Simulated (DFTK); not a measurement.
**PbI2 under changes of volume**

One of the cells (41.788 Å³/atom); the others are scaled copies at fixed shape and fractional positions:

```
Pb I
1.0
     4.55500    0.00000    0.00000
    -2.27750    3.94475    0.00000
     0.00000    0.00000    6.97700
Pb I
1 2
Direct
  0.00000 0.00000 0.00000
  0.66667 0.33333 0.73500
  0.33333 0.66667 0.26500
```

```yaml
Program: DFTK 0.8.2
Functional: PBEsol
Potentials_or_basis: dojo.nc.sr.pbesol.v0_4_1.standard.upf (PBEsol)
Cutoff: 952 eV
k_mesh: 7 × 7 × 4
Occupations: fermi-dirac, width 0.05 eV
Spin: no spin polarisation
```

| volume (Å³/atom) | energy over the lowest point (meV/atom) | pressure (GPa) | gap on the mesh (eV) | largest force (eV/Å) |
| --- | --- | --- | --- | --- |
| 39.281 | 16.05 | 2.1 | 2.05 | 0.356 |
| 40.117 | 7.19 | 1.3 | 2.08 | 0.234 |
| 40.953 | 1.97 | 0.7 | 2.10 | 0.121 |
| 41.788 | 0.00 | 0.1 | 2.12 | 0.017 |
| 42.624 | ? | ? | ? | ? |
| 43.460 | 4.45 | -0.9 | 2.16 | 0.170 |
| 44.296 | 10.27 | -1.3 | 2.17 | 0.253 |

Problem. What does the run at 42.624 Å³/atom give?

Solution. Energy over the lowest point 0.93 meV/atom; pressure -0.4 GPa; gap on the mesh 2.14 eV; largest force 0.080 eV/Å.

Worked out: A Birch-Murnaghan fit of order 3 (a polynomial in V^(-2/3)) to the other rows has its minimum at 41.92 Å³/atom with B0 = V·E''(V) = 27 GPa and B' = 4.7 at fixed shape and positions, which overstates the stiffness. It gives 0.93 meV/atom at 42.624 Å³/atom, against the run's 0.93, and -dE/dV = -0.4 GPa, against -0.4. A straight line through the other rows of the gap, of slope 0.995 eV per unit of ln V (its deformation potential), gives 2.14 eV, against the run's 2.14.

Energies are extrapolated to zero smearing.

Caveats: spin-orbit coupling is left out, which as a rule narrows the gap of such compounds by several tenths of an eV; an odd mesh through Γ misses points on the zone boundary, where band edges often lie; this functional lacks dispersion, which binds the layers, so the pressure and a relaxed spacing across them are unreliable.

Time and hardware: 7 timed runs behind this (PBEsol single point; inputs of 3 atoms) took 4.6 to 7.2 min of wall time each (median 5.6 min), on one thread of AMD EPYC (Zen 3). Launch command: `julia --threads=1 run.jl`. The hosts were shared, so the times are rough.
